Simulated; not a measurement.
Input for the program (plane-wave DFT, PAW):

```yaml
crystal:
  lattice:
    - [3.8876224214, 0.0, 0.0]
    - [-1.9438112107, 3.3667797772, 0.0]
    - [0.0, 0.0, 25.3694666918]
  atoms:
    - { symbol: P, position: [0.3333333333, 0.6666666667, 0.2956309682] }
    - { symbol: Al, position: [0.6666666667, 0.3333333333, 0.3270941068] }
    - { symbol: P, position: [0.6666666667, 0.3333333333, 0.4213892765] }
    - { symbol: Al, position: [0.3333333333, 0.6666666667, 0.4528524151] }
    - { symbol: P, position: [0.3333333333, 0.6666666667, 0.5471475849] }
    - { symbol: Al, position: [0.6666666667, 0.3333333333, 0.5786107235] }
    - { symbol: P, position: [0.6666666667, 0.3333333333, 0.6729058932] }
    - { symbol: Al, position: [0.3333333333, 0.6666666667, 0.7043690318] }
basis:
  ecutwfc: 420
kpoints:
  mp_grid: { grid: [9, 9, 1] }
hamiltonian:
  xc: pbe
scf:
  occupations: { method: gaussian, width: 0.05 }
  max_iter: 54
output:
  forces: true
  stress: true
  eigenvalues: true
efield:
  axis: 3
  dipole_correction: true
  ramp_width: 0.04
  ramp_position: 0.654
```

Command:
```bash
dft run input.yaml --threads 1 --pin off --max-ram 2560MiB --backend cpu --events-out ev --progress --plain --runs-dir out
```

Level of theory: DFT PBE, scalar-relativistic, plane waves, PAW.

Abridged output:

```
Pseudopotentials: kind: paw
Pseudopotential: P, paw, valence charge 5, recommended cutoff 420 eV (normal)
Pseudopotential: Al, paw, valence charge 3, recommended cutoff 420 eV (normal)
Functional definition: PBE
Crystal: 8 atoms, lattice volume = 332.055 Å³
Basis set: ecut = 420 eV, 6565 PW (Γ), exchange–correlation on 54×54×360 points (8 copies of the dense FFT grid, shifted against one another)
Bands: 24, of which v1, the nominal top of the filled ones, is band 16 counted from 1 (15 counted from 0)
Symmetry: 6 space group operations
Space group: P3m1 (ITA 156), of the structure as read, at distance tolerance 6.9e-5 Å
k-points: 12 of 81 (time reversal used)
Initial density: superposition of atomic densities (neutral atoms: chi_scale 0, normalization atom), corrected by the library's trained network
Initial wavefunctions: pseudopotential atomic-orbital guess
Functional: x = pbe(κ = 0.804, μ = 0.21951497), c = pbe(β = 0.06672455)
Error: efield: ion 6 (P) at fractional coordinate 0.6729 along the field axis lies inside the sawtooth ramp with 2 of the planes that the density is read on at each end, [0.6429, 0.7051] — the ramp must sit in vacuum (an ion there feels the fictitious reversed slope); set or move the ramp (efield.ramp_position / ramp_width) or move the geometry
```

The input was rejected before any iteration.

It took 0.69 s on 1 thread of Intel(R) Xeon(R) Processor @ 2.70GHz, on a shared host, peak memory 0.28 GiB.